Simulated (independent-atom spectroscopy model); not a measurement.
**YbMg₂Sb₂: X-ray fluorescence**

Material: YbMg₂Sb₂, density 5.471 g/cm³ (from a cell in the Crystallography Open Database). Simulated primary fluorescence of a thick homogeneous sample (Sherman equation, xraylib cascade cross sections); no secondary enhancement or detector response. Only a fixed set of main lines is modelled (Kα, Kβ; from Sc Lℓ, Lη, Lα, Lβ1-4,6,15, Lγ1-3; from Gd Mα and Mβ, which are rough), and Siegbahn partners within 80 eV are merged at their weighted mean. Lines under 1 keV or 0.3 % are left out.

Input settings:

```yaml
task: "xrf"
elements: ["Yb", "Mg", "Sb"]
counts: [1, 2, 2]
density: 5.471   # g/cm^3
photon_energy: 17.479   # keV
incidence_angle: 30   # deg
take_off_angle: 60   # deg
```

Conditions: 17.479 keV photons, incidence 30°, take-off 60° from the surface.

```
energy (keV)  assignment  relative intensity  depth (μm)
       1.522    Yb Mα1,2                 2.0        0.58
       1.570       Yb Mβ                0.43        0.46
       3.604    Sb Lα1,2                 9.0         2.2
       3.844      Sb Lβ1                 5.4         2.5
       3.915    Sb Lβ3,4                 4.1         2.6
       4.101   Sb Lβ2,15                 1.5         2.9
       4.349      Sb Lγ1                0.58         2.1
       4.600    Sb Lγ2,3                0.63         2.0
       6.545       Yb Lℓ                 3.5         3.9
       7.411    Yb Lα1,2               100.0         4.9
       7.580       Yb Lη                 1.7         5.2
       8.313      Yb Lβ4                13.8         6.1
       8.402      Yb Lβ1                76.3         6.2
       8.456      Yb Lβ6                 1.3         6.3
       8.537      Yb Lβ3                19.2         6.4
       8.757   Yb Lβ2,15                23.1         6.7
       9.780      Yb Lγ1                13.9         6.4
      10.121    Yb Lγ2,3                 7.8         6.0
```

The depth is the 1/e sampling depth of each line in this geometry.

Question: How do the shares of the listed intensity compare with the atomic fractions?

Answer: Yb: 92.5 % of the intensity, 20.0 % of the atoms; Sb: 7.5 % of the intensity, 40.0 % of the atoms. Excitation, fluorescence yield and absorption in the matrix differ from line to line. No peak is listed for Mg (not excited, outside the range or under the cut).
